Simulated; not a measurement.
Runs of the program on BiSe. Symmetry: Fm-3m, No. 225, cubic system. The conventional cell has a = 5.990 Å, b = 5.990 Å, c = 5.990 Å, α = 90.00°, β = 90.00°, γ = 90.00°. Bi (site symmetry m-3m) is surrounded by 6 Se at 3.00 Å. Se (site symmetry m-3m) has 6 Bi at 3.00 Å as nearest neighbours. Measurements of this composition are mostly on another form, of space group No. 164.

```tsv
task	level	spin	cell	points for each segment of the path	gap on the mesh (eV)	pressure (GPa)	relaxed volume (Å³/atom)
single point	PBE0	off	as given	-	none	4.2	-
single point	B3LYP	off	as given	-	none	8.5	-
band structure	HSE06	off	as given	4	none	4.2	-
relaxation of cell and atoms	B3LYP	off	relaxed	-	none	0.0	30.22
single point	HSE06	SOC, no magnetisation	as given	-	none	(a)	-
single point	PBEsol0	off	as given	-	none	2.0	-
single point	PBE0	SOC, no magnetisation	as given	-	none	(b)	-
relaxation of cell and atoms	PBEsol0	off	relaxed	-	none	0.0	27.60
```

Alike in all rows: potentials or basis built-in PAW; k mesh 4 × 4 × 4; cutoff (eV) 420; smearing fermi-dirac 0.05 eV; the mesh is coarse, so values aren't converged.

Problem. Estimate the missing entries.

Solution. (a) 5.3; (b) 5.2.

Caveats: all runs use coarse meshes; the PAW data sets come from PBE, with cores solved anew for the run's functional, which leaves a small shift of forces and pressure; spin-orbit coupling is left out, which moves the levels of the heavy elements (some runs); the thresholds are loose for stress (some runs); the plane-wave basis is chosen anew once the cell has moved, so the energies of steps on either side of that aren't comparable (some runs); the volume moved by +12 % from the deposited cell, more than functionals usually miss (some runs).

A k mesh can miss the band edges, and rows without SOC leave out spin-orbit coupling on Bi, Se.

A gap of «none» marks a metal or a gap under the smearing width.

Timing: 8 timed runs behind this (inputs of 2 atoms) took 29 s to 1.9 min of wall time each (median 54 s), on 2 threads of AMD EPYC 7R13 (Zen 3) or Arm Neoverse V1, plus one NVIDIA H100 GPU for 6 of the runs. Among them: PBEsol0 single point, 29 s on one NVIDIA H100 GPU, with 2 threads; B3LYP single point, 34 s on one NVIDIA H100 GPU, with 2 threads; HSE06 single point with spin-orbit coupling, 61 s on one NVIDIA H100 GPU, with 2 threads; HSE06 band structure, 1.9 min on 2 threads. Each time covers all that its run computed. The hosts were shared, so the times are rough. The program was a development build.
